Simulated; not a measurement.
Starting structure of a cell relaxation (symmetry kept):

```yaml
crystal:
  lattice:
    - [2.96000, 0.00000, 0.00000]
    - [0.00000, 2.96000, 0.00000]
    - [0.00000, 0.00000, 3.09000]
  atoms:
    - { symbol: V, position: [0.50000, 0.50000, 0.50000] }
    - { symbol: Ru, position: [0.00000, 0.00000, 0.00000] }
```

Level of theory: DFT PBE, scalar-relativistic, plane waves, PAW.

Plane waves to 420 eV, a k mesh through Γ of 14×14×14 on the computed 2-atom cell and Gaussian smearing (0.10 eV); no spin polarisation.

Question: What does it relax to?

Answer: The volume goes up by 0.03 Å³/atom to 13.56 Å³/atom, and the energy falls by 4.6 meV/atom. Final structure:
Space group Pm-3m (No. 221). a = 3.005 Å, b = 3.005 Å, c = 3.005 Å, α = 90.00°, β = 90.00°, γ = 90.00°
```json
{"atom": "V", "site": "1b", "symmetry": "m-3m", "x": "0.5000", "y": "0.5000", "z": "0.5000"}
{"atom": "Ru", "site": "1a", "symmetry": "m-3m", "x": "0.0000", "y": "0.0000", "z": "0.0000"}
```

Run time: a run of the PBE cell relaxation behind this (2 atoms in its input) took 46 s of wall time on one thread of Arm Neoverse V2, with a peak memory of 0.43 GiB. The host was shared, and the program was a development build.
